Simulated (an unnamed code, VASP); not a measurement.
## Si55C36O52 (amorphous SiO2 against SiC(0001), +14 O) in two plane-wave programs

One calculation is typed for both programs; each brings its own data sets. How far apart do they land? The cell is taken from a series of runs on this material, whose earlier steps may have relaxed, scaled, displaced or heated it; both programs get it as it stands.

Method: plane waves, with VASP 6.6.1 beside it; PBE, in the unnamed code.

## Step 1: Starting point

The cell holds 143 atoms: 55 Si, 36 C and 52 O. Cell: a = 9.270 Å, b = 10.704 Å, c = 17.659 Å, α = 90.0°, β = 90.0°, γ = 90.0°. It derives from SiC (6 planes of 4H-SiC(0001)). A slab of 6 planes of 4H-SiC(0001) (starting lattice constant a = 3.09 A, c = 10.11 A), 9.27 x 10.70 A in plane. 71 atoms (19 Si, 52 O) packed at random between the slab and its periodic image at 2.2 g/cm^3 (a layer of 10.4 A) and pushed apart as soft spheres. Langevin MD at fixed cell with the MACE-MP-0b2 small potential (Batatia et al., arXiv:2401.00096), steps of 1.5 fs: 0.63 ps at 3200 K with the crystal held, 3200 to 1100 K in 1.8 ps with the crystal held, 1100 to 300 K in 0.9 ps with its inner planes held; soft walls kept the melt out of the crystal while it was held. Then all atoms and the cell's height relaxed. The structure's axis is c.

## Step 2: VASP: single point, PBE

With cell and atoms fixed, the geometry can't cause a difference; cores, projectors, grids and the points listed under the comparison can.

Lines of VASP's logs that name or quote its potential files are left out.

Input file INCAR:

```
SYSTEM = Si55C36O52
PREC = Accurate
ENCUT = 520
EDIFF = 1E-06
NELM = 120
ISMEAR = -1
SIGMA = 0.025
LREAL = Auto
ALGO = Normal
GGA = PE
NBANDS = 438
LORBIT = 11
LWAVE = .FALSE.
LCHARG = .FALSE.
ISIF = 2
LASPH = .TRUE.
GGA_COMPAT = .FALSE.
```

Input file POSCAR:

```
Si55C36O52
1.0
    9.2700000000      0.0000000000      0.0000000000
    0.0000000000     10.7040700000      0.0000000000
    0.0000000000      0.0000000000     17.6591100000
Si C O
55 36 52
Direct
    0.0046300000      0.9970300000      0.0496100000
    0.9960300000      0.9956700000      0.3244000000
    0.0066600000      0.1651900000      0.1842500000
    0.1806200000      0.2518900000      0.0429100000
    0.1742000000      0.2513100000      0.3315700000
    0.1691900000      0.4150800000      0.1873500000
    0.0017700000      0.4962000000      0.0352900000
    0.0110300000      0.5018800000      0.3345700000
    0.9997200000      0.6646500000      0.1822500000
    0.1642500000      0.7409700000      0.0361400000
    0.1621300000      0.7506300000      0.3200100000
    0.1700500000      0.9128500000      0.1822400000
    0.3405000000      0.9948700000      0.0438300000
    0.3338000000      0.9921000000      0.3263800000
    0.3390000000      0.1633400000      0.1889500000
    0.5051600000      0.2406700000      0.0471000000
    0.5049100000      0.2523200000      0.3349800000
    0.5008700000      0.4127000000      0.1885400000
    0.3411200000      0.4991300000      0.0440200000
    0.3325900000      0.5007000000      0.3363800000
    0.3340200000      0.6625000000      0.1843800000
    0.4996700000      0.7492500000      0.0454700000
    0.5017900000      0.7367200000      0.3231900000
    0.5033000000      0.9132900000      0.1870400000
    0.6726500000      0.9977400000      0.0495600000
    0.6746300000      0.9979100000      0.3298100000
    0.6737800000      0.1641100000      0.1885300000
    0.8390800000      0.2467200000      0.0400400000
    0.8499800000      0.2453700000      0.3282900000
    0.8400200000      0.4144100000      0.1850000000
[... 107 atom lines left out ...]
    0.5019900000      0.1910700000      0.5654900000
    0.7388300000      0.7390700000      0.5757700000
    0.6485000000      0.8160800000      0.4448300000
    0.7439100000      0.2397300000      0.8042600000
    0.6508200000      0.4795100000      0.9487500000
    0.0018500000      0.4912200000      0.9460600000
```

Input file KPOINTS:

```
Automatic mesh
0
Gamma
1 1 1
0 0 0
```

Potentials, in the order of the species: Si, C and O (PBE family, release 64).

Started as:

```bash
$ export OMP_NUM_THREADS=3
$ mpirun -np 1 vasp_gam
```

Numbers of over 12 decimals in the logs are rounded to 6 here.

What it wrote:

```text
[banner, memory and clock lines left out]
running    1 mpi-ranks, on    1 nodes
[...]
Offloading initialized ...    1 GPUs detected
[...]
LDA part: xc-table for (Slater+PW92), standard interpolation
 POSCAR, INCAR and KPOINTS ok, starting setup
[...]
entering main loop
       N       E                     dE             d eps       ncg     rms          rms(c)
DAV:   1     0.537178013755E+04    0.53718E+04   -0.38369E+05   876   0.150E+03
DAV:   2    -0.642503444316E+03   -0.60143E+04   -0.57467E+04  1082   0.343E+02
DAV:   3    -0.116840663040E+04   -0.52590E+03   -0.51954E+03  1048   0.103E+02
DAV:   4    -0.118238447231E+04   -0.13978E+02   -0.13899E+02  1048   0.182E+01
[...]
DAV:  49    -0.104550846798E+04   -0.13390E-05   -0.57863E-06   616   0.194E-03    0.341E-02
DAV:  50    -0.104550847039E+04   -0.24125E-05   -0.14188E-06   552   0.170E-03    0.240E-02
DAV:  51    -0.104550847077E+04   -0.38627E-06   -0.20030E-06   520   0.102E-03
   1 F= -.10455085E+04 E0= -.10454200E+04  d E =-.176959E+00
```

From OUTCAR (step 2):

```text
  FREE ENERGIE OF THE ION-ELECTRON SYSTEM (eV)
  ---------------------------------------------------
  free  energy   TOTEN  =     -1045.5084707740 eV

  energy  without entropy=    -1045.3315114067  energy(sigma->0) =    -1045.41999109

[... 2 further parts left out ...]
[key lines of the parts left out:]
E-fermi :   4.0953
```

The run ends at a pressure of -0.21 GPa, with forces up to 2.1 eV/Å.

## Step 3: unnamed code: single point, PBE

The unnamed code runs on its default PAW (the set named soft_2) files.

The same cell, functional, mesh and smearing now go to the unnamed code, which takes its cutoff from its data sets.

Input file input.yaml:

```yaml
crystal:
  lattice:
    - [9.27, 0.0, 0.0]
    - [0.0, 10.70407, 0.0]
    - [0.0, 0.0, 17.65911]
  atoms:
    - { symbol: Si, position: [0.00463, 0.99703, 0.04961] }
    - { symbol: Si, position: [0.99603, 0.99567, 0.3244] }
    - { symbol: Si, position: [0.00666, 0.16519, 0.18425] }
    - { symbol: C, position: [0.00623, 0.99843, 0.21604] }
    - { symbol: C, position: [0.0098, 0.16605, 0.07485] }
    - { symbol: C, position: [0.16602, 0.0762, 0.36307] }
    - { symbol: Si, position: [0.18062, 0.25189, 0.04291] }
    - { symbol: Si, position: [0.1742, 0.25131, 0.33157] }
    - { symbol: Si, position: [0.16919, 0.41508, 0.18735] }
    - { symbol: C, position: [0.17185, 0.24645, 0.22163] }
    - { symbol: C, position: [0.17175, 0.41723, 0.07842] }
    - { symbol: C, position: [0.00952, 0.33476, 0.36038] }
    - { symbol: Si, position: [0.00177, 0.4962, 0.03529] }
    - { symbol: Si, position: [0.01103, 0.50188, 0.33457] }
    - { symbol: Si, position: [0.99972, 0.66465, 0.18225] }
    - { symbol: C, position: [0.00372, 0.50175, 0.2225] }
    - { symbol: C, position: [0.99609, 0.66511, 0.07328] }
    - { symbol: C, position: [0.16934, 0.59874, 0.37313] }
    - { symbol: Si, position: [0.16425, 0.74097, 0.03614] }
    - { symbol: Si, position: [0.16213, 0.75063, 0.32001] }
    - { symbol: Si, position: [0.17005, 0.91285, 0.18224] }
    - { symbol: C, position: [0.16814, 0.74691, 0.21521] }
    - { symbol: C, position: [0.17106, 0.90987, 0.07361] }
    - { symbol: C, position: [0.00016, 0.83204, 0.35321] }
    - { symbol: Si, position: [0.3405, 0.99487, 0.04383] }
    - { symbol: Si, position: [0.3338, 0.9921, 0.32638] }
    - { symbol: Si, position: [0.339, 0.16334, 0.18895] }
    - { symbol: C, position: [0.33526, 0.99474, 0.22102] }
    - { symbol: C, position: [0.33843, 0.16003, 0.08218] }
    - { symbol: C, position: [0.49977, 0.0774, 0.36538] }
[... 107 atom lines left out ...]
    - { symbol: O, position: [0.50199, 0.19107, 0.56549] }
    - { symbol: O, position: [0.73883, 0.73907, 0.57577] }
    - { symbol: O, position: [0.6485, 0.81608, 0.44483] }
    - { symbol: O, position: [0.74391, 0.23973, 0.80426] }
    - { symbol: O, position: [0.65082, 0.47951, 0.94875] }
    - { symbol: O, position: [0.00185, 0.49122, 0.94606] }
kpoints:
  mp_grid: { grid: [1, 1, 1] }
hamiltonian:
  xc: pbe
scf:
  occupations: { method: fermi_dirac, width: 0.025 }
output:
  forces: true
```

Started as:

```bash
$ dft run input.yaml --threads 4 --pin off --max-ram 8192MiB --backend cpu --events-out ev --progress --plain --runs-dir out
```

What it wrote:

```text
Engine: dft, aarch64-unknown-linux-gnu
Pseudopotentials: kind: paw
Pseudopotential: Si, paw, valence charge 4, recommended cutoff 420 eV (normal), Si.paw
Pseudopotential: C, paw, valence charge 4, recommended cutoff 420 eV (normal), C.paw
Pseudopotential: O, paw, valence charge 6, recommended cutoff 420 eV (normal), O.paw
Functional definition: PBE
  parameter kappa = 0.804
  parameter beta = 0.066725
  exchange = pbe_x(kappa = kappa, mu = beta*pi^2/3)
  correlation = pbe_c(beta = beta)
Crystal: 143 atoms, lattice volume = 1752.256 Å³
Basis set: ecut = 420 eV, 34275 PW (Γ), exchange–correlation on 128×144×240 points (8 copies of the dense FFT grid, shifted against one another)
Bands: 481, of which v1, the nominal top of the filled ones, is band 338 counted from 1 (337 counted from 0)
Symmetry: 1 space group operations
Space group: P1 (ITA 1), of the structure as read, at distance tolerance 1.2e-4 Å
k-points: 1
Non-local potential: Si, projectors of the file, l = 0: 2, l = 1: 2, l = 2: 2
Non-local potential: C, projectors of the file, l = 0: 2, l = 1: 2, l = 2: 1
Non-local potential: O, projectors of the file, l = 0: 2, l = 1: 2, l = 2: 1
PAW form: soft (Blöchl's): semilocal exchange-correlation on the pseudo side does not see the compensation charge
PAW one-centre angular grid: Si, 110 points (default); XC on 64 Gauss nodes
PAW one-centre angular grid: C, 110 points (default); XC on 64 Gauss nodes
PAW one-centre angular grid: O, 110 points (default); XC on 64 Gauss nodes
Initial density: superposition of atomic densities (neutral atoms: chi_scale 0, normalization atom), corrected by the library's trained network
Initial wavefunctions: pseudopotential atomic-orbital guess
Functional: x = pbe(κ = 0.804, μ = 0.219515), c = pbe(β = 0.066725)
SCF iter   1: F=—  HF=-73540.218322 eV  |F-HF|=—  |Δ(HF+E_count)|=         —  Δρ=3.68e-2  dr2=5.04e1  ethr=1.77e-3  ⟨swp⟩=7.0  Hψ=2125  notcnv=0  defer=127
preconditioner: auto → LDOS  [metal: Δε(μ)=0.034 eV  Ē_g=13.775 eV  σ=0.025 eV  W_gap=0.32  n_scr=376 (ndim 8)  ℏωp=23.0 eV  f_vac=0.107  D(μ)=45.63/eV (n_scr^D=304)  β→1.0]
SCF iter   2: F=—  HF=-73539.306777 eV  |F-HF|=—  |Δ(HF+E_count)|=   9.12e-1  Δρ=3.24e-2  dr2=3.43e1  ethr=1.77e-3  ⟨swp⟩=2.0  Hψ=903  notcnv=0  defer=132
SCF iter   3: F=—  HF=-73538.278259 eV  |F-HF|=—  |Δ(HF+E_count)|=    1.03e0  Δρ=2.05e-2  dr2=1.18e1  ethr=1.77e-3  ⟨swp⟩=2.0  Hψ=557  notcnv=0  defer=132
SCF iter   4: F=—  HF=-73538.922582 eV  |F-HF|=—  |Δ(HF+E_count)|=   6.44e-1  Δρ=4.08e-2  dr2=4.88e1  ethr=1.74e-3  ⟨swp⟩=2.0  Hψ=628  notcnv=0  defer=132  recentre
SCF iter   5: F=—  HF=-73538.197744 eV  |F-HF|=—  |Δ(HF+E_count)|=   7.25e-1  Δρ=2.17e-2  dr2=1.48e1  ethr=1.74e-3  ⟨swp⟩=1.0  Hψ=554  notcnv=0  defer=132
SCF iter   6: F=—  HF=-73537.960601 eV  |F-HF|=—  |Δ(HF+E_count)|=   2.37e-1  Δρ=1.48e-2  dr2=6.68e0  ethr=1.74e-3  ⟨swp⟩=1.0  Hψ=349  notcnv=0  defer=132
SCF iter   7: F=—  HF=-73538.009766 eV  |F-HF|=—  |Δ(HF+E_count)|=   4.92e-2  Δρ=2.07e-2  dr2=1.41e1  ethr=9.88e-4  ⟨swp⟩=1.0  Hψ=349  notcnv=0  defer=132
SCF iter   8: F=—  HF=-73537.929794 eV  |F-HF|=—  |Δ(HF+E_count)|=   8.00e-2  Δρ=1.66e-2  dr2=7.95e0  ethr=9.88e-4  ⟨swp⟩=1.0  Hψ=554  notcnv=0  defer=132
SCF iter   9: F=—  HF=-73537.900545 eV  |F-HF|=—  |Δ(HF+E_count)|=   2.92e-2  Δρ=1.06e-2  dr2=4.15e0  ethr=9.88e-4  ⟨swp⟩=1.0  Hψ=349  notcnv=0  defer=132
SCF iter  10: F=—  HF=-73537.902680 eV  |F-HF|=—  |Δ(HF+E_count)|=   2.14e-3  Δρ=1.30e-2  dr2=4.95e0  ethr=6.13e-4  ⟨swp⟩=1.0  Hψ=349  notcnv=0  defer=132
SCF iter  11: F=—  HF=-73537.895358 eV  |F-HF|=—  |Δ(HF+E_count)|=   7.32e-3  Δρ=1.03e-2  dr2=3.24e0  ethr=6.13e-4  ⟨swp⟩=1.0  Hψ=349  notcnv=0  defer=132
SCF iter  12: F=—  HF=-73537.873989 eV  |F-HF|=—  |Δ(HF+E_count)|=   2.14e-2  Δρ=4.44e-3  dr2=6.16e-1  ethr=4.79e-4  ⟨swp⟩=1.0  Hψ=349  notcnv=0  defer=132
SCF iter  13: F=—  HF=-73537.871480 eV  |F-HF|=—  |Δ(HF+E_count)|=   2.51e-3  Δρ=3.67e-3  dr2=4.40e-1  ethr=9.11e-5  ⟨swp⟩=1.0  Hψ=349  notcnv=0  defer=132
SCF iter  14: F=—  HF=-73537.869984 eV  |F-HF|=—  |Δ(HF+E_count)|=   1.50e-3  Δρ=2.82e-3  dr2=2.11e-1  ethr=6.51e-5  ⟨swp⟩=1.0  Hψ=349  notcnv=0  defer=132
SCF iter  15: F=—  HF=-73537.868808 eV  |F-HF|=—  |Δ(HF+E_count)|=   1.18e-3  Δρ=1.25e-3  dr2=3.72e-2  ethr=3.12e-5  ⟨swp⟩=1.0  Hψ=554  notcnv=0  defer=132
SCF iter  16: F=—  HF=-73537.868465 eV  |F-HF|=—  |Δ(HF+E_count)|=   3.43e-4  Δρ=7.35e-4  dr2=9.11e-3  ethr=5.50e-6  ⟨swp⟩=1.0  Hψ=349  notcnv=0  defer=132
SCF iter  17: F=—  HF=-73537.868164 eV  |F-HF|=—  |Δ(HF+E_count)|=   3.01e-4  Δρ=4.10e-4  dr2=4.11e-3  ethr=1.35e-6  ⟨swp⟩=1.0  Hψ=349  notcnv=0  defer=132
SCF iter  18: F=—  HF=-73537.868129 eV  |F-HF|=—  |Δ(HF+E_count)|=   3.48e-5  Δρ=3.33e-4  dr2=2.24e-3  ethr=6.07e-7  ⟨swp⟩=1.0  Hψ=349  notcnv=0  defer=132
[...]
SCF iter  42: F=-73537.869331 eV  HF=-73537.869331 eV  |F-HF|=4.37e-8  |Δ(HF+E_count)|=   8.53e-9  Δρ=1.73e-6  dr2=5.61e-8  ethr=1.48e-11  ⟨swp⟩=2.0  Hψ=1169  notcnv=0
SCF 1 converged in 42 iterations: F = -73537.869331 eV  dr2 = 5.61e-8
  greatest PAW one-centre occupation: 0.887 electrons in one spin orbital (limit 2), on the O atom at site 130 (counted from 0), in its partial waves of l = 0
SCF converged after 42 iterations
Free energy (F): -73537.869331 eV
Harris-Foulkes:  -73537.869331 eV  (|F-HF|=4.37e-8)
Internal energy: -73537.692687 eV  (E = F + TS)
E sigma→0 (E₀):  -73537.781009 eV
Entropy (-TS):   -0.176644 eV (-1.235 meV/atom)
Fermi energy:    5.462583 eV
--- Per-component energies (eV) ---
  E_band       = -1255.542889
  E_kinetic    = 14885.443309
  E_local      = -33957.005268  (includes V_loc(G=0)·N_el)
  E_nonlocal   = 4806.050770
  E_hartree    = 12486.017316
  E_xc         = -8663.000659
  E_vxc        = -9695.513009  (∫ρ·V_xc dr)
  E_paw        = -40023.802420  (= ΣΔE_a)
  E_vpaw       = -2266.683760  (= ΣTr[D̂ρ^β])
  E_aug_tail   = 0.131056  (compensation charges beyond the density's cutoff)
  E_ewald      = -23071.526792
  E_smearing   = -0.176644  (= −TS)
  E_closure    = -0.000000  (closes the sum)
  Σ components = -73537.869331   (vs F -73537.869331, Δ=0.00e0)
--- Forces (eV/Å), atoms counted from 1 ---
  atom   1  Si    -0.35483595     0.00449740     2.10416044
  atom   2  Si     0.54561374     0.29608068     0.49530492
  atom   3  Si     0.11102813     0.06998369     0.06325649
  atom   4  C     -0.25226707    -0.21205697     0.43900398
  atom   5  C      0.00135444    -0.12111911    -1.02944300
  atom   6  C     -0.27222734    -0.10807499     0.17380659
  atom   7  Si     0.43372869     0.20111777    -0.51057163
  atom   8  Si     0.13477212    -0.20571387     0.53558581
  atom   9  Si    -0.00552086     0.05480712    -0.53294676
  atom  10  C     -0.06517191     0.04355811     0.09459575
  atom  11  C     -0.00481795    -0.12615069     0.07171748
  atom  12  C      0.16475198     0.07657582    -0.61093100
  atom  13  Si     0.14411440     0.13375248     0.32108437
  atom  14  Si    -0.45953011     0.25979620     0.42209796
  atom  15  Si    -0.02750818    -0.07773032    -0.58985508
  atom  16  C      0.06906421    -0.29110009     0.37838787
  atom  17  C     -0.03953196     0.14433134    -0.10405013
  atom  18  C     -0.18709727     0.40134675    -0.18389486
  atom  19  Si     0.16073088    -0.42455261    -0.55622963
  atom  20  Si     0.03146366    -0.14626454     0.03027437
  atom  21  Si    -0.06277460     0.03941922     0.10957294
  atom  22  C     -0.13245864     0.17987601    -0.01628841
  atom  23  C     -0.20217439     0.18690952    -0.99064510
  atom  24  C     -0.06970758    -0.19413904    -0.50040599
[...]
atom 136  O      0.04522078     0.07127131     0.08629191
  atom 137  O      0.02658229    -0.41766293    -0.81346886
  atom 138  O      0.00648286    -0.03022850    -0.09728199
  atom 139  O      0.72059419    -0.03048083     0.17132244
  atom 140  O      0.17941289    -0.06739696    -0.64953841
  atom 141  O     -0.09602176     0.06358744    -0.01700252
  atom 142  O     -0.01686548     0.00845993     0.15732428
  atom 143  O     -0.05212339    -0.05136069    -0.08733098
  max |Σ_I F_I| component: 4.93e-4 eV/Å
```

It took 62 s on 4 threads of Arm Neoverse V1, shared host; peak memory 2.4 GiB.

## Step 4: Comparison

Known differences besides the potentials themselves: the cutoff is 420 eV in the unnamed code and 520 eV in VASP (PREC = Accurate, projectors in real space). Total energies have different zeros and are not compared.

Forces on 8 of the 143 atoms, those with the largest forces and the largest differences (eV/Å; atoms numbered as in POSCAR):

| atom | unnamed code x, y, z | VASP x, y, z |
| --- | --- | --- |
| Si1 | -0.355, 0.004, 2.104 | -0.354, 0.005, 2.108 |
| Si20 | 0.514, 0.065, 0.899 | 0.513, 0.064, 0.905 |
| Si29 | -0.583, 0.528, 0.890 | -0.586, 0.529, 0.892 |
| Si52 | -0.253, -0.646, 1.017 | -0.275, -0.669, 1.060 |
| C57 | 0.001, -0.121, -1.029 | -0.005, -0.097, -1.034 |
| O112 | -0.410, -0.038, 0.160 | -0.065, 0.117, 0.075 |
| O123 | 1.479, -1.176, 0.302 | 0.650, -0.474, 0.177 |
| O131 | -1.205, 1.181, -0.446 | -0.371, 0.478, -0.312 |

The forces differ by 86 meV/Å r.m.s., which is 28.2 % of the r.m.s. force of 0.306 eV/Å (both taken over all components). VASP's last cycles still show a density residual of 2e-03, so its state may not be settled.

## Step 5: Results

```yaml
r_m_s_force_difference_single_point_pbe: 28 % of the r.m.s. force
```

In words: The r.m.s. force difference is 28 % of the r.m.s. force (single point, PBE), beyond the 3 % picked in this series as the mark of a large difference. What causes the difference of the single point, PBE pair stays open here. Such differences can come from data sets, numerical settings and the points named under the comparisons, not from the functional's error against experiment.

[Lines on the potential files, build, host, timing and source positions are cut from VASP's logs without a mark.]

[Logs are printed without paths, hosts, clocks, repeated set-up lines and the standing remarks that a program may print on its own settings, such as how far it seeks lower states.]

[Hosts, paths, dates, database ids (printed as entryN), source tags and the programs' standing remarks are cut or masked in the printed files.]

[VASP runs that did not converge can be left out without a line of their own.]
